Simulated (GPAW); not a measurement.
Set up this calculation in GPAW 26.7.0, as an ASE script.

- Task: equation of state
- Functional: optPBE-vdW
- Potentials or basis: GPAW PAW data sets (gpaw-data 1.2.1)
- Cutoff: 600 eV
- Basis: pw
- k mesh: 6 × 6 × 6
- Occupations: fermi-dirac, width 0.05 eV
- Spin: no spin polarisation
- Maxiter: 150
- Eos scales: [0.94, 0.96, 0.98, 1.0, 1.02, 1.04, 1.06]

Sn:

```xyz
2
Lattice="0.0000 3.2333 3.2333 3.2333 0.0000 3.2333 3.2333 3.2333 0.0000" Properties=species:S:1:pos:R:3 pbc="T T T"
Sn    4.8500    4.8500    4.8500
Sn    3.2333    3.2333    3.2333
```

This isn't the form of Sn at room conditions, which is tetragonal (white tin).

These files were run (other wordings do the same):

run.py

```python
from ase import Atoms
from ase.eos import EquationOfState
from ase.io import Trajectory
from ase.units import GPa
from gpaw import GPAW, PW

atoms = Atoms(['Sn', 'Sn'],
              cell=[[0.0, 3.2333428, 3.2333428],
                    [3.2333428, 0.0, 3.2333428],
                    [3.2333428, 3.2333428, 0.0]],
              scaled_positions=[[0.75, 0.75, 0.75],
                                [0.5, 0.5, 0.5]],
              pbc=True)

traj = Trajectory('eos.traj', 'w')
volumes, energies = [], []
for x in [0.94, 0.96, 0.98, 1.0, 1.02, 1.04, 1.06]:
    a = atoms.copy()
    a.set_cell(atoms.cell * x**(1 / 3), scale_atoms=True)
    calc = GPAW(mode=PW(600),
                xc={'name': 'optPBE-vdW', 'backend': 'libvdwxc'},
                kpts={'size': (6, 6, 6), 'gamma': True},
                occupations={'name': 'fermi-dirac', 'width': 0.05},
                nbands=24,
                convergence={'density': 1e-05, 'energy': 1e-05},
                maxiter=150,
                txt=f'eos-{x:.2f}.txt')
    a.calc = calc
    energies.append(a.get_potential_energy(force_consistent=True))
    volumes.append(a.get_volume())
    calc.write(f'eos-{x:.2f}.gpw')
    traj.write(a)
    print(f'{x:.2f} {volumes[-1]:10.4f} A^3 {energies[-1]:14.6f} eV', flush=True)

v0, e0, B = EquationOfState(volumes, energies, eos='birchmurnaghan').fit()
print(f'V0 = {v0:.4f} A^3, E0 = {e0:.6f} eV, B0 = {B / GPa:.2f} GPa')
```

Potentials or basis: GPAW PAW data sets (gpaw-data 1.2.1), pw.

The run is started by

```bash
$ OMP_NUM_THREADS=1 python run.py
```

Results of the run:

| Property | Result |
| --- | --- |
| Equilibrium volume | 37.84 Å³/atom (rough: see the caveat) |
| Bulk modulus | 31 GPa (rough) |

Caveat: the minimum lies near or beyond the end of the volumes run; the PAW data sets were made with another functional, which shifts forces and pressure a little.

Run time: 94 s on 1 thread of Intel(R) Xeon(R) Platinum 8488C (Sapphire Rapids) (shared host), peak memory 0.36 GiB.
